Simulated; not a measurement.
# Al3GaN4: the cost of one run

Method: DFT PBE, scalar-relativistic, plane waves, PAW.

## 1. The system as given

Symmetry: Pm, No. 6, monoclinic system. Conventional cell: a = 5.083 Å, b = 3.151 Å, c = 5.455 Å, α = 90.00°, β = 90.04°, γ = 90.00°. Al (site symmetry m) is surrounded by 4 N at 1.89 to 1.92 Å. Al (site symmetry m) is surrounded by 4 N at 1.91 Å. Al (site symmetry m) has 4 N at 1.91 to 1.92 Å as nearest neighbours. Ga (site symmetry m) is surrounded by 4 N at 1.95 to 1.98 Å. N (site symmetry m) is surrounded by 3 Al at 1.91 Å and 1 Ga at 1.98 Å. Around N (site symmetry m) lie 4 Al at 1.91 to 1.92 Å. N (site symmetry m) is surrounded by 2 Al at 1.89 to 1.91 Å and 2 Ga at 1.95 Å. N (site symmetry m) is surrounded by 3 Al at 1.90 to 1.92 Å and 1 Ga at 1.96 Å.

Coordinates:

```cif
data_structure
_symmetry_space_group_name_H-M 'P 1'
_symmetry_Int_Tables_number 1
_cell_length_a 5.0830
_cell_length_b 3.1511
_cell_length_c 5.4554
_cell_angle_alpha 90.000
_cell_angle_beta 90.040
_cell_angle_gamma 90.000
_cell_volume 87.38
loop_
_atom_site_label
_atom_site_type_symbol
_atom_site_fract_x
_atom_site_fract_y
_atom_site_fract_z
_atom_site_occupancy
Al1 Al 0.50017 0.50000 0.16730 1
Al2 Al 0.00065 0.50000 0.83503 1
Al3 Al 0.00094 0.00000 0.33148 1
Ga1 Ga 0.49941 0.00000 0.66622 1
N1 N 0.11010 0.00000 0.66627 1
N2 N 0.12283 0.50000 0.16717 1
N3 N 0.62584 0.50000 0.84123 1
N4 N 0.62366 0.00000 0.32529 1
```

It goes back to an entry of the Materials Project, which need not be the stable form.

This cell was relaxed beforehand with the same method: volume 10.92 Å³/atom, gap on the mesh 3.37 eV.

## 2. The cell as listed, for comparison

input.yaml

```yaml
crystal:
  lattice:
    - [5.0376935905, 0.0, 0.0]
    - [0.0, 3.12543778, 0.0]
    - [-0.0033559659, 0.0, 5.4111720837]
  atoms:
    - { symbol: Al, position: [0.50009873, 0.5, 0.16728039] }
    - { symbol: Al, position: [0.00076357, 0.5, 0.83496431] }
    - { symbol: Al, position: [0.00088655, 0.0, 0.3315828] }
    - { symbol: Ga, position: [0.49971489, 0.0, 0.66616374] }
    - { symbol: "N", position: [0.11013543, 0.0, 0.66629554] }
    - { symbol: "N", position: [0.12258652, 0.5, 0.16717386] }
    - { symbol: "N", position: [0.62590355, 0.5, 0.84127752] }
    - { symbol: "N", position: [0.62350976, 0.0, 0.32526284] }
basis:
  ecutwfc: 420
kpoints:
  mp_grid: { grid: [6, 8, 4] }
hamiltonian:
  xc: pbe
scf:
  occupations: { method: gaussian, width: 0.02 }
output:
  forces: true
  stress: true
  eigenvalues: true
  populations: true
```

On the command line:

```
$ dft run input.yaml --threads 2 --pin off --max-ram 5120MiB --backend cpu --events-out ev --progress --plain --runs-dir out
```

Q: Estimate wall time and peak memory on 2 threads of Intel Xeon at 2.50GHz (Skylake/Cascade Lake), shared host.

About 22 s, with a peak of 0.45 GiB.
